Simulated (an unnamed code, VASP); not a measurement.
# CsI: VASP beside the unnamed code

```xyz
2
Lattice="4.8209 0.0000 0.0000 0.0000 4.8209 0.0000 0.0000 0.0000 4.0978" Properties=species:S:1:pos:R:3 pbc="T T T"
Cs    0.0000    0.0000    0.0000
I     2.4105    2.4105    2.0489
```

Alike in both runs: task single point; functional PBEsol; k mesh 6 × 6 × 6; occupations gaussian, width 0.05 eV; no spin polarisation.

```csv
,VASP,unnamed code
version,VASP 6.6.1,unnamed code
potentials or method,"VASP PAW PBE potentials, release 64 (Cs_sv, I)","scalar-relativistic, plane waves, PAW"
plane-wave cutoff (eV),520,420
valence electrons in the cell,16,26
```

VASP gave:

| Item | Value |
| --- | --- |
| gap on the k mesh at the Fermi level (eV) | 2.84 |
| least direct gap on the mesh (eV) | 2.91 |
| pressure (GPa) | -0.4 |
| largest component of the traceless stress (GPa) | 2.18 |

Problem. What did the unnamed code give for the same quantities?

Solution. gap on the k mesh at the Fermi level (eV): 2.86; least direct gap on the mesh (eV): 2.92; pressure (GPa): -0.4; largest component of the traceless stress (GPa): 2.18.

The two sets of potentials don't hold the same shells in valence.

Caveats: the PAW data sets were made with another functional, which shifts forces and pressure a little (VASP); spin-orbit coupling is left out, which moves the levels of the heavy elements. A k mesh can miss the band edges.
